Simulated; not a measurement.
Input and command of a calculation (plane waves; scalar-relativistic PAW potentials unless the input names others):

```yaml
crystal:
  lattice:
    - [3.5922573106, 0.0, 0.0]
    - [-1.7961286553, 3.1109860879, 0.0]
    - [0.0, 0.0, 23.8457290872]
  atoms:
    - { symbol: S, position: [0.6666666667, 0.3333333333, 0.3145217314] }
    - { symbol: Hf, position: [0.0, 0.0, 0.3753167852] }
    - { symbol: S, position: [0.3333333333, 0.6666666667, 0.436111839] }
    - { symbol: S, position: [0.6666666667, 0.3333333333, 0.563888161] }
    - { symbol: Hf, position: [0.0, 0.0, 0.6246832148] }
    - { symbol: S, position: [0.3333333333, 0.6666666667, 0.6854782686] }
basis:
  ecutwfc: 420
kpoints:
  mp_grid: { grid: [9, 9, 1] }
hamiltonian:
  xc: pbesol
scf:
  occupations: { method: gaussian, width: 0.05 }
  conv_thr: 400
  max_iter: 75
output:
  forces: true
  eigenvalues: true
  stress: true
efield:
  axis: 3
  dipole_correction: true
  ramp_width: 0.04
```

```bash
dft run input.yaml --threads 1 --pin off --max-ram 2560MiB --backend cpu --events-out ev --progress --plain --runs-dir out
```

What is wrong with this input?

The program refuses it, because of a keyword of another program (scf.conv_thr: not typed → 400). Without that key it is accepted.

Abridged log:
```
Error: YAML parse error: error: line 21 column 3: unknown field `conv_thr`, expected one of max_iter, algorithm, n_extra_bands, self_checks, convergence, lower_state_search, omitted_lower_state_checks, lower_solution_reach, mixing, occupations, eigensolver, initial_density, exx
  --> <input>:21:3
   |
19 | scf:
20 |   occupations: { method: gaussian, width: 0.05 }
21 |   conv_thr: 400
   |   ^ unknown field `conv_thr`, expected one of max_iter, algorithm, n_extra_bands, self_checks, convergence, lower_state_search, omitted_lower_state_checks, lower_solution_reach, mixing, occupations, eigensolver, initial_density, exx
22 |   max_iter: 75
23 | output:
   |
```